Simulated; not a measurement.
## CoSi₂: an elastic constant from a strain scan

Level of theory: DFT PBE, scalar-relativistic, plane waves, PAW. Cutoff 420 eV, Γ-centred 16×16×16 k-points, Gaussian smearing of 0.15 eV. No spin polarisation. A magnetic state may lie lower. Energies are free energies at this smearing, counted from the undisturbed cell; pressure is positive in compression.

The starting cell (relaxed at this level):

```
CELL_PARAMETERS angstrom
0.00000 2.67994 2.67994
2.67994 0.00000 2.67994
2.67994 2.67994 0.00000
ATOMIC_POSITIONS crystal
Co 0.00000 0.00000 0.00000
Si 0.25000 0.25000 0.25000
Si 0.75000 0.75000 0.75000
```

The cell is strained by ε times the Voigt pattern (0, 1, 0, 0, 0, 0) (xx, yy, zz, yz, xz, xy; engineering shear) with fractional coordinates fixed. The cell holds 3 atoms in V0 = 38.50 Å³. The stress column is τ = (1/V0) dE/dε, got from the stress tensor σ (compression positive) at each point as −det(1 + εP) σ : P(1 + εP)⁻¹, with P the pattern as a tensor.

| ε | ΔE (meV/atom) | τ (GPa) |
| --- | --- | --- |
| -0.0600 | 40.490 | -18.345 |
| -0.0450 | 21.807 | -12.875 |
| -0.0300 | 9.299 | -8.054 |
| -0.0150 | 2.236 | -3.792 |
| 0.0000 | 0.000 | -0.005 |
| 0.0150 | 2.062 | 3.365 |
| 0.0300 | 7.947 | 6.375 |
| 0.0450 | 17.256 | 9.074 |
| 0.0525 | 23.087 | 10.324 |
| 0.0600 | ? | ? |

Q: Which combination of elastic constants does this scan measure, and how large is it?

A: For small ε, τ = τ0 + Kε with K = pᵀCp, which for this pattern is C11 in the cubic axes. The parabola through τ at ε = -0.0150, 0 and 0.0150 has slope K = 239 GPa at zero. The energies per cell, E = NΔE, of the same two points give K = 2[E(ε₊)/ε₊ − E(ε₋)/ε₋]/[(ε₊ − ε₋)V0] = 239 GPa, in agreement.

Q: Predict the withheld row at ε = 0.0600 from the harmonic law, and compare.

A: ΔE = V0(τ0 ε + Kε²/2)/N = 34.370 meV/atom and τ = 14.31 GPa. The calculation gives 29.647 meV/atom and 11.51 GPa: the energy lies 14 % below the harmonic value, as bonds soften when stretched.

In a metal these slopes depend on the k mesh and the smearing.

Cost: 10 runs of about 1.6 core-minutes in all, on AMD EPYC 7R43 (Zen 3) (shared hosts).